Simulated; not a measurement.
One input, then a changed one: ScAu2

First run: DFT, PBE, norm-conserving pseudopotentials, the program's default files, scalar-relativistic.

Command: `dft run input.yaml --threads 1 --pin off --max-ram 3072MiB --backend cpu --events-out ev --progress --plain --runs-dir out` It took 28 s on 1 thread of Intel(R) Xeon(R) 6975P-C (Granite Rapids), with other jobs on the host, peak memory 0.62 GiB.

```yaml
crystal:
  lattice:
    - [-1.3056897482, 1.3056897482, 3.2334781554]
    - [1.3056897482, -1.3056897482, 3.2334781554]
    - [1.3056897482, 1.3056897482, -3.2334781554]
  atoms:
    - { symbol: Sc, position: [0.0, 0.0, 0.0] }
    - { symbol: Au, position: [0.66310853, 0.66310853, 0.0] }
    - { symbol: Au, position: [0.33689147, 0.33689147, 0.0] }
kpoints:
  mp_grid: { grid: [14, 14, 14] }
scf:
  occupations: { method: fermi_dirac, width: 0.05 }
hamiltonian:
  xc: pbe
  pseudopotentials: { kind: nc }
output:
  forces: true
  stress: true
  eigenvalues: true
  populations: true
```

The base volume is that of a database entry, so it needn't be at zero pressure; the structure needn't be the stable phase, at rest or compressed.

This run: volume at 0.4 of the series' base cell.

It converges in 8 SCF iterations at a pressure of 1021 GPa, largest force 0.423 eV/Å, cutoff 1061 eV.

The input is then changed:

```diff
   occupations: { method: fermi_dirac, width: 0.05 }
+  initial_density: { chi_scale: 0.0 }
+  lower_state_search: light
 hamiltonian:
```

Question: What does the second run give?

Answer: It converges in 8 SCF iterations at a pressure of 1021 GPa, largest force 0.423 eV/Å, cutoff 1061 eV, free energy 0.0 meV/atom against the first run's.
